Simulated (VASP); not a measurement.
The system is SiO2 (Quartz).

```xyz
9
Lattice="4.9158 0.0000 0.0000 -2.4579 4.2572 0.0000 0.0000 0.0000 5.4091" Properties=species:S:1:pos:R:3 pbc="T T T"
Si    2.6068    0.0000    1.8030
Si   -1.3034    2.2576    3.6061
Si    1.1545    1.9996    0.0000
O    -0.2994    1.7633    4.7654
O     1.0805    3.1163    1.1594
O    -0.7811    3.6348    2.9624
O     1.6768    0.6224    0.6437
O     2.1585    2.4939    4.2497
O     3.5384    1.1409    2.4467
```

| Quantity | Value |
| --- | --- |
| Program | VASP 6.6.1 |
| Task | relaxation of cell and atoms |
| Functional | PBE |
| Potentials or basis | VASP PAW PBE potentials, release 64 (Si, O) |
| Cutoff | 600 eV |
| k mesh | 6 × 6 × 5 |
| Occupations | gaussian, width 0.03 eV |
| Spin | no spin polarisation |

At the start: pressure 7.0 GPa; volume 12.58 Å³/atom.

How do energy, volume and symmetry change on relaxing?

Over 25 steps the energy falls by 10.9 meV/atom and the volume is 13.31 Å³/atom (+5.8 %); space group P3_121 (No. 152, to 0.05 Å).

Step by step:
| step | energy change (eV) | largest force (eV/Å) | pressure (GPa) | volume (Å³) |
| --- | --- | --- | --- | --- |
| 1 | 0.0000 | 0.3794 | 7.02 | 113.20 |
| 2 | 0.0866 | 0.6015 | -8.39 | 122.47 |
| 3 | -0.0866 | 0.0555 | 0.01 | 116.92 |
| 4 | -0.0866 | 0.0480 | 0.13 | 116.84 |
| 5 | -0.0873 | 0.0426 | 0.12 | 116.96 |
| 6 | -0.0889 | 0.0380 | 0.08 | 117.32 |
| 7 | -0.0904 | 0.0863 | -0.07 | 118.05 |
| 8 | -0.0910 | 0.0595 | -0.01 | 118.12 |
| 9 | -0.0915 | 0.0915 | 0.01 | 118.22 |
| 10 | -0.0916 | 0.1723 | 0.05 | 118.41 |
| 11 | -0.0917 | 0.1324 | 0.03 | 118.32 |
| 12 | -0.0919 | 0.1289 | 0.03 | 118.35 |
| 13 | -0.0927 | 0.1181 | 0.03 | 118.45 |
| 14 | -0.0940 | 0.0976 | 0.02 | 118.65 |
| 15 | -0.0959 | 0.0616 | 0.00 | 119.05 |
| 16 | -0.0968 | 0.0598 | -0.14 | 119.86 |
| 17 | -0.0969 | 0.0609 | -0.06 | 119.62 |
| 18 | -0.0972 | 0.0373 | 0.00 | 119.61 |
| 19 | -0.0974 | 0.0657 | 0.13 | 119.60 |
| 20 | -0.0976 | 0.0500 | 0.13 | 119.61 |
| 21 | -0.0979 | 0.0079 | 0.12 | 119.67 |
| 22 | -0.0979 | 0.0115 | 0.12 | 119.68 |
| 23 | -0.0979 | 0.0085 | 0.07 | 119.72 |
| 24 | -0.0979 | 0.0103 | -0.04 | 119.79 |
| 25 | -0.0979 | 0.0091 | -0.02 | 119.78 |

Final structure:
```
Si O
1.0
     5.01457    0.00000    0.00000
    -2.50728    4.34274    0.00000
     0.00000    0.00000    5.50033
Si O
3 6
Direct
  0.52491 0.00000 0.33333
  0.00000 0.52491 0.66667
  0.47509 0.47509 0.00000
  0.15651 0.41455 0.87366
  0.58545 0.74196 0.20699
  0.25804 0.84349 0.54032
  0.41455 0.15651 0.12634
  0.74196 0.58545 0.79301
  0.84349 0.25804 0.45968
```

The PBE cell relaxation behind this (9 atoms in its input) needed 3.4 min of wall time on 4 MPI ranks of AMD EPYC 9R45 (Zen 5). Command: `mpirun -np 4 vasp_std > vasp.out`. The host was shared, so the time is rough.
